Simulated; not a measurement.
**ScF3: the band gap up the ladder of functionals**

One table from this session's results is given with a row withheld; the runs are named, their logs left out.

Program: an electronic-structure code. PAW datasets, plane waves. The values are computed, spin-unpolarised, and not measurements.

### The system as given

The cell was relaxed beforehand with r2SCAN.

The symmetry is Pm-3m (No. 221, cubic); conventional cell a = 4.030 Å, 16.36 Å³ an atom. Sc has 6 F at 2.01 Å; F has 2 Sc at 2.01 Å.

As a file:

Space group Pm-3m (No. 221). a = 4.030 Å, b = 4.030 Å, c = 4.030 Å, α = 90.00°, β = 90.00°, γ = 90.00°
```
atom  site  symmetry       x       y       z
  Sc    1a      m-3m  0.0000  0.0000  0.0000
   F    3d    4/mm.m  0.5000  0.0000  0.0000
```

Set-up of the first run:

The input, input.yaml:

```yaml
crystal:
  lattice:
    - [2.8494609282, 1.645137034, 4.6532030597]
    - [-2.8494609282, 1.645137034, 4.6532030597]
    - [0.0, -3.2902740679, 4.6532030598]
  atoms:
    - { symbol: Sc, position: [0.5, 0.5, 0.5] }
    - { symbol: Sc, position: [0.0, 0.0, 0.0] }
    - { symbol: F, position: [0.7502132742, 0.25, 0.7497867258] }
    - { symbol: F, position: [0.25, 0.7497867258, 0.7502132742] }
    - { symbol: F, position: [0.7497867258, 0.7502132742, 0.25] }
    - { symbol: F, position: [0.2497867258, 0.75, 0.2502132742] }
    - { symbol: F, position: [0.75, 0.2502132742, 0.2497867258] }
    - { symbol: F, position: [0.2502132742, 0.2497867258, 0.75] }
kpoints:
  mp_grid: { grid: [6, 6, 6] }
  band_path:
    path:
      - [[0.0, 0.0, 0.0], [0.5, 0.5, 0.5], [0.7500018929146, 0.2499981070854, 0.5]]
      - [[0.5, -0.2499981070854, 0.2499981070854], [0.5, 3.012755640389e-17, -1.405320620642e-17], [0.0, 0.0, 0.0], [0.3749990535427, -0.3749990535427, -2.4932725263e-18]]
      - [[0.6250009464573, 3.978838035206e-17, 0.3749990535427], [0.5, -1.030588121118e-17, 0.5], [0.0, 0.0, 0.0]]
    npoints: 10
hamiltonian:
  xc: pbe
scf:
  occupations: { method: fermi_dirac, width: 0.02 }
  n_extra_bands: 6
output:
  forces: true
  stress: true
  eigenvalues: true
```

Run with:

```bash
dft run input.yaml --threads 2 --pin off --max-ram 29491MiB --backend cpu --events-out ev --progress --plain --runs-dir out
```

Among the steps run: Band structure with PBE; r2SCAN at the same geometry; HSE06; PBE0 at the same geometry; LDA; Single point with DDH-PBE0; Single point with LC-ωPBE.

One table of the session follows, with a row left open; its other results are not shown here.

| level | gap (eV) |
| --- | --- |
| PBE | 6.28 |
| r2SCAN | ? |
| HSE06 | 8.80 |
| PBE0 | 9.59 |
| LDA | 6.15 |
| DDH-PBE0 | 12.36 |
| LC-ωPBE | 14.82 |

Estimate the missing values for r2SCAN.

As computed: gap (eV): 6.99. In the column «gap (eV)» it lies between PBE (6.28) and HSE06 (8.80).

Meshes: PBE 6×6×6, r2SCAN 6×6×6, HSE06 4×4×4, PBE0 4×4×4, LDA 6×6×6, DDH-PBE0 4×4×4, LC-ωPBE 4×4×4.

What this shows: The gap runs from 6.15 eV (LDA) to 14.82 eV (LC-ωPBE). Against HSE06, PBE is short by 2.52 eV, at 71 % of it, and r2SCAN 79 %. PBE0 lies 0.79 eV above HSE06, which differs from it by screening the long-range exchange.

Caveats from the session: Warnings in the runs' records: stress scf threshold loose, stress exchange threshold loose.

Time and hardware: 7 timed runs behind this (inputs of 8 atoms) took 4.8 s to 4.1 min of wall time each (median 2.1 min), on 2 threads of AMD EPYC 7R13 (Zen 3), plus one NVIDIA H100 GPU for 4 of the runs. For example: LDA single point, 4.8 s on 2 threads; PBE band structure, 7.1 s on 2 threads; r2SCAN single point, 9.8 s on 2 threads; HSE06 single point, 2.1 min on one NVIDIA H100 GPU, with 2 threads; PBE0 single point, 2.6 min on one NVIDIA H100 GPU, with 2 threads; LC-wPBE single point, 2.7 min on one NVIDIA H100 GPU, with 2 threads. Each time covers all that its run computed. The hosts were shared, so the times are rough. The program was a development build.
